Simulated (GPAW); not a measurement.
# Ge (Fd-3m) in GPAW: further runs, part 2 of 4

GPAW 26.7.0. The steps go on from the part before.

### 3 Relaxation of cell and atoms, revPBE

File run.py:

```python
from ase.filters import FrechetCellFilter
from ase.io import read, write
from ase.optimize import FIRE
from gpaw import GPAW, PW

atoms = read('Ge.xyz')

calc = GPAW(mode=PW(600),
            xc='revPBE',
            kpts={'size': (8, 8, 8), 'gamma': True},
            occupations={'name': 'fermi-dirac', 'width': 0.05},
            nbands=11,
            convergence={'density': 1e-05, 'forces': 0.0001},
            maxiter=150,
            txt='gpaw.txt')
atoms.calc = calc
opt = FIRE(FrechetCellFilter(atoms), trajectory='relax.traj', logfile='-')
done = opt.run(fmax=0.02, steps=60)
calc.write('gs.gpw')
write('result.traj', atoms)
print('Converged:', done)
print('Cell:', atoms.cell.cellpar().round(4))
print('Volume:', round(atoms.get_volume(), 4))
print(atoms.get_scaled_positions().round(5))
```

File Ge.xyz:

```xyz
2
Lattice="0.0000000000 2.8289100000 2.8289100000 2.8289100000 0.0000000000 2.8289100000 2.8289100000 2.8289100000 0.0000000000" Properties=species:S:1:pos:R:3 pbc="T T T"
Ge     4.2433650000      4.2433650000      4.2433650000
Ge     2.8289100000      2.8289100000      2.8289100000
```

Potentials or basis: the program's PAW data sets (release 1.2.1) made for this functional, pw.

Launch:

```console
OMP_NUM_THREADS=1 python run.py
```

gpaw.txt:

```text
__  _  _
 | _ |_)|_||  |
 |__||  | ||/\| - 26.7.0

Input parameters:
  mode=PW(ecut=600.0),
  convergence={'density': 1e-05, 'forces': 0.0001},
  kpts=MonkhorstPack(size=(8, 8, 8), gamma=True),
  maxiter=150,
  nbands=11,
  occupations=Occupations(name='fermi-dirac', width=0.05),
  xc=XC(name='revPBE')

Diagonalizing LCAO Hamiltonian
Converting LCAO to pw mode

           Ge

       Ge

Atoms  # Å, Bohr magnetons
|   | symbol |        x |        y |        z |    initial magnetic moments |
|---|--------|----------|----------|----------|-----------------------------|
| 0 |     Ge | 4.243365 | 4.243365 | 4.243365 | ( 0.0000,  0.0000,  0.0000) |
| 1 |     Ge | 2.828910 | 2.828910 | 2.828910 | ( 0.0000,  0.0000,  0.0000) |

Unit cell  # Å
| periodic |        x |        y |        z |  lengths |    angles |
|----------|----------|----------|----------|----------|-----------|
|      yes | 0.000000 | 2.828910 | 2.828910 | 4.000683 | 60.000000 |
|      yes | 2.828910 | 0.000000 | 2.828910 | 4.000683 | 60.000000 |
|      yes | 2.828910 | 2.828910 | 0.000000 | 4.000683 | 60.000000 |

Number of symmetries: 24
Symmetry operations  # r_c * U_cc + t_c -> r_c
|    | kind |            matrix            |
|----|------|------------------------------|
|  0 |  E   |  1, 0, 0,  0, 1, 0,  0, 0, 1 |
|  1 |  σ   |  1, 0, 0,  0, 0, 1,  0, 1, 0 |
|  2 |  σ   |  1, 0,-1,  0, 1,-1,  0, 0,-1 |
|  3 |  C3  |  1, 0,-1,  0, 0,-1,  0, 1,-1 |
|  4 |  C3  |  1,-1, 0,  0,-1, 1,  0,-1, 0 |
|  5 |  σ   |  1,-1, 0,  0,-1, 0,  0,-1, 1 |
|  6 |  σ   |  0, 1, 0,  1, 0, 0,  0, 0, 1 |
|  7 |  C3  |  0, 1, 0,  0, 0, 1,  1, 0, 0 |
|  8 |  C2  |  0, 1,-1,  1, 0,-1,  0, 0,-1 |
[... 156 lines left out ...]
Eigenvalues  # (at kpt = [0.000, 0.000, 0.000])
| band index |      eig [eV] | occ [0-2] |
|------------|---------------|-----------|
|          0 |        -6.678 |     2.000 |
|          1 |         6.058 |     1.754 |
|          2 |         6.058 |     1.754 |
|          3 |         6.058 |     1.754 |
|          4 |         6.226 |     0.395 |
|          5 |         8.620 |     0.000 |
|          6 |         8.620 |     0.000 |
|          7 |         8.620 |     0.000 |
|          8 |        12.650 |     0.000 |
|          9 |        15.414 |     0.000 |
|         10 |        15.415 |     0.000 |

Gap: 0.168 eV
Transition (v -> c):
  (s=0, k=0, n=3, [0.00, 0.00, 0.00]) -> (s=0, k=0, n=4, [0.00, 0.00, 0.00])
No difference between direct/indirect transitions

Stress tensor  # eV/Ang^3
|         x |         y |         z |
|-----------|-----------|-----------|
| -0.032446 | -0.000000 | -0.000000 |
| -0.000000 | -0.032446 |  0.000000 |
| -0.000000 |  0.000000 | -0.032446 |
[... 194 lines left out ...]
Eigenvalues  # (at kpt = [0.000, 0.000, 0.000])
| band index |      eig [eV] | occ [0-2] |
|------------|---------------|-----------|
|          0 |        -6.711 |     2.000 |
|          1 |         5.940 |     1.564 |
|          2 |         5.940 |     1.564 |
|          3 |         5.940 |     1.564 |
|          4 |         6.006 |     0.976 |
|          5 |         8.498 |     0.000 |
|          6 |         8.498 |     0.000 |
|          7 |         8.498 |     0.000 |
|          8 |        12.508 |     0.000 |
|          9 |        15.270 |     0.000 |
|         10 |        15.270 |     0.000 |

Gap: 0.066 eV
Transition (v -> c):
  (s=0, k=0, n=3, [0.00, 0.00, 0.00]) -> (s=0, k=0, n=4, [0.00, 0.00, 0.00])
No difference between direct/indirect transitions

Stress tensor  # eV/Ang^3
|         x |         y |         z |
|-----------|-----------|-----------|
[... 895 lines left out ...]
|      yes | -0.000000 | 2.911538 | 2.911538 | 4.117536 | 60.000000 |
|      yes |  2.911538 | 0.000000 | 2.911538 | 4.117536 | 60.000000 |
|      yes |  2.911538 | 2.911538 | 0.000000 | 4.117536 | 60.000000 |

Number of symmetries: 24
Symmetry operations  # r_c * U_cc + t_c -> r_c
|    | kind |            matrix            |
|----|------|------------------------------|
|  0 |  E   |  1, 0, 0,  0, 1, 0,  0, 0, 1 |
|  1 |  σ   |  1, 0, 0,  0, 0, 1,  0, 1, 0 |
|  2 |  σ   |  1, 0,-1,  0, 1,-1,  0, 0,-1 |
|  3 |  C3  |  1, 0,-1,  0, 0,-1,  0, 1,-1 |
|  4 |  C3  |  1,-1, 0,  0,-1, 1,  0,-1, 0 |
|  5 |  σ   |  1,-1, 0,  0,-1, 0,  0,-1, 1 |
|  6 |  σ   |  0, 1, 0,  1, 0, 0,  0, 0, 1 |
|  7 |  C3  |  0, 1, 0,  0, 0, 1,  1, 0, 0 |
|  8 |  C2  |  0, 1,-1,  1, 0,-1,  0, 0,-1 |
[... 171 lines left out ...]
Stress tensor  # eV/Ang^3
|         x |        y |         z |
|-----------|----------|-----------|
|  0.003139 | 0.000000 | -0.000000 |
|  0.000000 | 0.003139 |  0.000000 |
| -0.000000 | 0.000000 |  0.003139 |

Forces  # eV/Ang
|        x |       y |        z |
|----------|---------|----------|
| -0.00000 | 0.00000 | -0.00000 |  # Ge   0
|  0.00000 | 0.00000 |  0.00000 |  # Ge   1

Interpolating wave functions to new cell

           Ge

       Ge

Atoms  # Å, Bohr magnetons
|   | symbol |        x |        y |        z |    initial magnetic moments |
|---|--------|----------|----------|----------|-----------------------------|
| 0 |     Ge | 4.365966 | 4.365966 | 4.365966 | ( 0.0000,  0.0000,  0.0000) |
| 1 |     Ge | 2.910644 | 2.910644 | 2.910644 | ( 0.0000,  0.0000,  0.0000) |

Unit cell  # Å
| periodic |         x |         y |        z |  lengths |    angles |
|----------|-----------|-----------|----------|----------|-----------|
|      yes | -0.000000 |  2.910644 | 2.910644 | 4.116272 | 60.000000 |
|      yes |  2.910644 | -0.000000 | 2.910644 | 4.116272 | 60.000000 |
|      yes |  2.910644 |  2.910644 | 0.000000 | 4.116272 | 60.000000 |

Number of symmetries: 24
Symmetry operations  # r_c * U_cc + t_c -> r_c
|    | kind |            matrix            |
|----|------|------------------------------|
|  0 |  E   |  1, 0, 0,  0, 1, 0,  0, 0, 1 |
|  1 |  σ   |  1, 0, 0,  0, 0, 1,  0, 1, 0 |
|  2 |  σ   |  1, 0,-1,  0, 1,-1,  0, 0,-1 |
|  3 |  C3  |  1, 0,-1,  0, 0,-1,  0, 1,-1 |
|  4 |  C3  |  1,-1, 0,  0,-1, 1,  0,-1, 0 |
|  5 |  σ   |  1,-1, 0,  0,-1, 0,  0,-1, 1 |
|  6 |  σ   |  0, 1, 0,  1, 0, 0,  0, 0, 1 |
|  7 |  C3  |  0, 1, 0,  0, 0, 1,  1, 0, 0 |
|  8 |  C2  |  0, 1,-1,  1, 0,-1,  0, 0,-1 |
[... 171 lines left out ...]
Stress tensor  # eV/Ang^3
|         x |         y |         z |
|-----------|-----------|-----------|
|  0.002828 |  0.000000 | -0.000000 |
|  0.000000 |  0.002828 | -0.000000 |
| -0.000000 | -0.000000 |  0.002828 |

Forces  # eV/Ang
|       x |       y |       z |
|---------|---------|---------|
| 0.00000 | 0.00000 | 0.00000 |  # Ge   0
| 0.00000 | 0.00000 | 0.00000 |  # Ge   1

Interpolating wave functions to new cell

           Ge

       Ge

Atoms  # Å, Bohr magnetons
|   | symbol |        x |        y |        z |    initial magnetic moments |
|---|--------|----------|----------|----------|-----------------------------|
| 0 |     Ge | 4.364245 | 4.364245 | 4.364245 | ( 0.0000,  0.0000,  0.0000) |
| 1 |     Ge | 2.909497 | 2.909497 | 2.909497 | ( 0.0000,  0.0000,  0.0000) |

Unit cell  # Å
| periodic |         x |        y |        z |  lengths |    angles |
|----------|-----------|----------|----------|----------|-----------|
|      yes | -0.000000 | 2.909497 | 2.909497 | 4.114650 | 60.000000 |
|      yes |  2.909497 | 0.000000 | 2.909497 | 4.114650 | 60.000000 |
|      yes |  2.909497 | 2.909497 | 0.000000 | 4.114650 | 60.000000 |

Number of symmetries: 24
Symmetry operations  # r_c * U_cc + t_c -> r_c
|    | kind |            matrix            |
|----|------|------------------------------|
|  0 |  E   |  1, 0, 0,  0, 1, 0,  0, 0, 1 |
|  1 |  σ   |  1, 0, 0,  0, 0, 1,  0, 1, 0 |
|  2 |  σ   |  1, 0,-1,  0, 1,-1,  0, 0,-1 |
|  3 |  C3  |  1, 0,-1,  0, 0,-1,  0, 1,-1 |
|  4 |  C3  |  1,-1, 0,  0,-1, 1,  0,-1, 0 |
|  5 |  σ   |  1,-1, 0,  0,-1, 0,  0,-1, 1 |
|  6 |  σ   |  0, 1, 0,  1, 0, 0,  0, 0, 1 |
|  7 |  C3  |  0, 1, 0,  0, 0, 1,  1, 0, 0 |
|  8 |  C2  |  0, 1,-1,  1, 0,-1,  0, 0,-1 |
[... 171 lines left out ...]
Stress tensor  # eV/Ang^3
|         x |        y |         z |
|-----------|----------|-----------|
|  0.002426 | 0.000000 | -0.000000 |
|  0.000000 | 0.002426 |  0.000000 |
| -0.000000 | 0.000000 |  0.002426 |

Forces  # eV/Ang
|        x |       y |        z |
|----------|---------|----------|
| -0.00000 | 0.00000 |  0.00000 |  # Ge   0
| -0.00000 | 0.00000 | -0.00000 |  # Ge   1

Interpolating wave functions to new cell

           Ge
[... 200 lines left out ...]
Stress tensor  # eV/Ang^3
|         x |        y |         z |
|-----------|----------|-----------|
|  0.001946 | 0.000000 | -0.000000 |
|  0.000000 | 0.001946 |  0.000000 |
| -0.000000 | 0.000000 |  0.001946 |

Forces  # eV/Ang
|       x |        y |        z |
|---------|----------|----------|
| 0.00000 | -0.00000 | -0.00000 |  # Ge   0
| 0.00000 |  0.00000 | -0.00000 |  # Ge   1

Interpolating wave functions to new cell

           Ge
[... 423 lines left out ...]
Forces  # eV/Ang
|        x |        y |       z |
|----------|----------|---------|
|  0.00000 | -0.00000 | 0.00000 |  # Ge   0
| -0.00000 | -0.00000 | 0.00000 |  # Ge   1

# Writing to gs.gpw (mode='')
```

Wall time 98 s (1 thread of Arm Neoverse V1, shared host); peak memory 0.23 GiB.

Results:

| Property | Result |
| --- | --- |
| Free energy | -8.4585 eV |
| Relaxed volume | 24.51 Å³/atom |
| Relaxed cell | a = 4.108 Å, b = 4.108 Å, c = 4.108 Å, α = 60.00°, β = 60.00°, γ = 60.00° |
| Space group after relaxing (to 0.05 Å) | Fd-3m (No. 227) |
| Energy gained by relaxing | 27.8 meV/atom |
| Ionic steps | 12 |
| Pressure after relaxing | -0.1 GPa |
| Band gap on the k mesh | none (metal or under the smearing width) |

The path:
| step | energy change (eV) | largest force (eV/Å) | pressure (GPa) | volume (Å³) |
| --- | --- | --- | --- | --- |
| 1 | 0.0000 | 0.0000 | 5.20 | 45.28 |
| 2 | -0.0150 | 0.0000 | 4.36 | 45.78 |
| 3 | -0.0364 | 0.0000 | 2.90 | 46.72 |
| 4 | -0.0523 | 0.0000 | 1.14 | 47.99 |
| 5 | -0.0548 | 0.0000 | -0.55 | 49.41 |
| 6 | -0.0548 | 0.0000 | -0.54 | 49.39 |
| 7 | -0.0549 | 0.0000 | -0.50 | 49.36 |
| 8 | -0.0551 | 0.0000 | -0.45 | 49.32 |
| 9 | -0.0552 | 0.0000 | -0.39 | 49.26 |
| 10 | -0.0554 | 0.0000 | -0.31 | 49.19 |
| 11 | -0.0555 | 0.0000 | -0.22 | 49.11 |
| 12 | -0.0556 | 0.0000 | -0.13 | 49.03 |

Final structure:
```
Ge
1.0
     0.00000    2.90493    2.90493
     2.90493    0.00000    2.90493
     2.90493    2.90493    0.00000
Ge
2
Cartesian
  4.3574 4.3574 4.3574
  2.9049 2.9049 2.9049
```

Caveat: the real-space grid changes only in steps as the cell moves; this crystal is a semiconductor, whose small gap the functional closes, so the metal is an error of the method.

(Part 2 of 4 ends here.)
